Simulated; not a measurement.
Theory: DFT PBE, scalar-relativistic, plane waves, PAW.

Plane waves to 420 eV, a k mesh through Γ of 6×6×6 on the computed 8-atom cell and Gaussian smearing (0.02 eV); no spin polarisation.

```
Rb Sb Au
1.0
     3.22150    1.85993    7.23000
    -3.22150    1.85993    7.23000
     0.00000   -3.71987    7.23000
Rb Sb Au
3 2 3
Direct
  0.50000 0.50000 0.50000
  0.08130 0.08130 0.08130
  0.91870 0.91870 0.91870
  0.24710 0.24710 0.24710
  0.75290 0.75290 0.75290
  0.50000 0.50000 0.00000
  0.00000 0.50000 0.50000
  0.50000 0.00000 0.50000
```

Q: Is this geometry at equilibrium? Which atom feels the largest force?

A: It isn't. Atom 4 (Sb) feels (0.00, 0.00, -0.79) eV/Å, 0.789 eV/Å in size, and symmetry-related atoms feel the same size.

Q: Give all forces and the stress.

A:
```json
{"atom": "Rb1", "Fx": "0.000", "Fy": "0.000", "Fz": "0.000"}
{"atom": "Rb2", "Fx": "0.000", "Fy": "0.000", "Fz": "0.063"}
{"atom": "Rb3", "Fx": "0.000", "Fy": "0.000", "Fz": "-0.063"}
{"atom": "Sb4", "Fx": "0.000", "Fy": "0.000", "Fz": "-0.789"}
{"atom": "Sb5", "Fx": "0.000", "Fy": "0.000", "Fz": "0.789"}
{"atom": "Au6", "Fx": "0.000", "Fy": "0.000", "Fz": "0.000"}
{"atom": "Au7", "Fx": "0.000", "Fy": "0.000", "Fz": "0.000"}
{"atom": "Au8", "Fx": "0.000", "Fy": "0.000", "Fz": "0.000"}
```
Stress (GPa, compression positive):
```
2.36 0.00 0.00
0.00 2.36 0.00
0.00 0.00 2.93
```

Spin–orbit coupling is left out, which can shift energies with elements as heavy as these.

Cost: 1 run of about 0.63 core-minutes, on Arm Neoverse V2 (shared hosts).